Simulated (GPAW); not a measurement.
Ni3Sn in GPAW: convergence with smearing width (eV)

Crystal: Ni3Sn.

```xyz
4
Lattice="0.0000 2.9900 2.9900 2.9900 0.0000 2.9900 2.9900 2.9900 0.0000" Properties=species:S:1:pos:R:3 pbc="T T T"
Sn    0.0000    0.0000    0.0000
Ni    4.4850    4.4850    4.4850
Ni    1.4950    1.4950    1.4950
Ni    2.9900    2.9900    2.9900
```

- Program: GPAW 26.7.0
- Task: convergence study
- Functional: PBE
- Potentials or basis: GPAW PAW data sets (gpaw-data 1.2.1)
- Cutoff: 600 eV
- Basis: pw
- k mesh: 5 × 5 × 5
- Occupations: gaussian, width 0.5 eV
- Spin: collinear spin, ferromagnetic start
- Starting moments: [0.0, 1.0, 1.0, 1.0] μB

These are the settings of the first run; the series varies smearing width (eV), with any setting tied to it.

Hardware: 1 thread of Arm Neoverse V1, with other jobs on the host.

```
smearing width (eV)  energy less the tightest run, at zero smearing (meV/atom)  pressure (GPa)  largest site moment (μB)  SCF cycles  CPU time (s)  peak memory (GiB)
                0.5                                                      -3.75           -2.12                      0.00          16            67               0.23
                0.3                                                      -2.50           -2.74                      0.00          17            72               0.23
                0.2                                                      -1.61           -2.92                      0.00          17            71               0.23
               0.15                                                      -1.13           -2.99                      0.00          16            69               0.23
                0.1                                                      -0.66           -3.05                      0.00          18            76               0.23
               0.05                                                      -0.40           -3.10                      0.00          20            84               0.23
              0.025                                              not converged               -                         -           -             -                  -
               0.01                                                       0.00           -3.00                      0.16          18            75               0.23
```

Against the tightest run, the energy stays within 1 meV/atom from 0.1 on. Not settled before the last step: the pressure (to 0.1 GPa), the largest site moment (to 0.02 μB). Narrower smearing needs a denser k mesh, so at a fixed mesh the narrowest width isn't the most accurate. The tightest run that finished is the yardstick and may itself not be fully converged.

Caveat, for the tightest run too: the k mesh is coarse (spacing up to 0.36 Å⁻¹), so the values aren't converged; the stock nickel data set gives pressures a few GPa off other programs.
